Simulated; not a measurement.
# LaCl3: the cell at several levels of theory

The task here is to estimate one member of a computed series from the others.

The runs shown are made with an electronic-structure code. PAW datasets, plane waves, zero pressure. Spin-unpolarised throughout; all numbers are computed.

**Starting point**

It is hexagonal, P6_3/m (No. 176); a = 7.544 Å, c = 4.372 Å in the conventional setting, 26.93 Å³ an atom. Near La stand 9 Cl at 2.95–2.97 Å; near Cl stand 3 La at 2.95–2.97 Å and 2 Cl at 3.38 Å.

Coordinates:

```cif
data_structure
_symmetry_space_group_name_H-M 'P6_3/m'
_symmetry_Int_Tables_number 176
_cell_length_a 7.5440
_cell_length_b 7.5440
_cell_length_c 4.3717
_cell_angle_alpha 90.000
_cell_angle_beta 90.000
_cell_angle_gamma 120.000
_cell_volume 215.47
loop_
_atom_site_label
_atom_site_type_symbol
_atom_site_symmetry_multiplicity
_atom_site_Wyckoff_symbol
_atom_site_fract_x
_atom_site_fract_y
_atom_site_fract_z
_atom_site_occupancy
La1 La 2 c 0.66667 0.33333 0.75000 1
Cl1 Cl 6 h 0.61034 0.69641 0.75000 1
```

Set-up of the first run:

The input, input.yaml:

```yaml
crystal:
  lattice:
    - [7.544012421, 0.0, 0.0]
    - [-3.7720062105, 6.533306403, 0.0]
    - [0.0, 0.0, 4.37168074]
  atoms:
    - { symbol: La, position: [0.66666667, 0.33333333, 0.75] }
    - { symbol: La, position: [0.33333333, 0.66666667, 0.25] }
    - { symbol: Cl, position: [0.61033499, 0.69640728, 0.75] }
    - { symbol: Cl, position: [0.91392771, 0.61033499, 0.25] }
    - { symbol: Cl, position: [0.38966501, 0.30359272, 0.25] }
    - { symbol: Cl, position: [0.08607229, 0.38966501, 0.75] }
    - { symbol: Cl, position: [0.30359272, 0.91392771, 0.75] }
    - { symbol: Cl, position: [0.69640728, 0.08607229, 0.25] }
kpoints:
  mp_grid: { grid: [6, 6, 6] }
hamiltonian:
  xc: pbe
scf:
  occupations: { method: fermi_dirac, width: 0.02 }
relax:
  f_tol: 0.005
  cell: {}
```

Started as:

```console
$ dft run input.yaml --threads 2 --pin off --max-ram 20275MiB --backend cpu --events-out ev --progress --plain --runs-dir out
```

Steps of the session up to this table: Relaxation with PBE; r2SCAN: cell and atoms; Relaxation with PBEsol; LDA: cell and atoms.

One of the session's tables, all rows but one given; the rest of the session is left out.

```
 level  a (Å)  c (Å)  volume (Å³/atom)
   PBE  7.598  4.385            27.401
r2SCAN  7.552  4.376            27.019
PBEsol  7.438  4.315            25.839
   LDA      ?      ?                 ?
```

Estimate the missing values for LDA.

The run gave: a (Å): 7.320; c (Å): 4.276; volume (Å³/atom): 24.797. In the column «a (Å)» it is the lowest.

LDA gives the smallest cell and PBE the largest; they differ by 10.5 % in volume, a mean of 3.4 % in length.

Wall time of the runs with 8 atoms in the input: PBE relaxation, 25 s; LDA relaxation, 28 s; PBEsol relaxation, 31 s; r2SCAN relaxation, 47 s. They ran on 2 threads of AMD EPYC 7R13 (Zen 3). Each time covers all that its run computed. The hosts were shared, and the program was a development build.
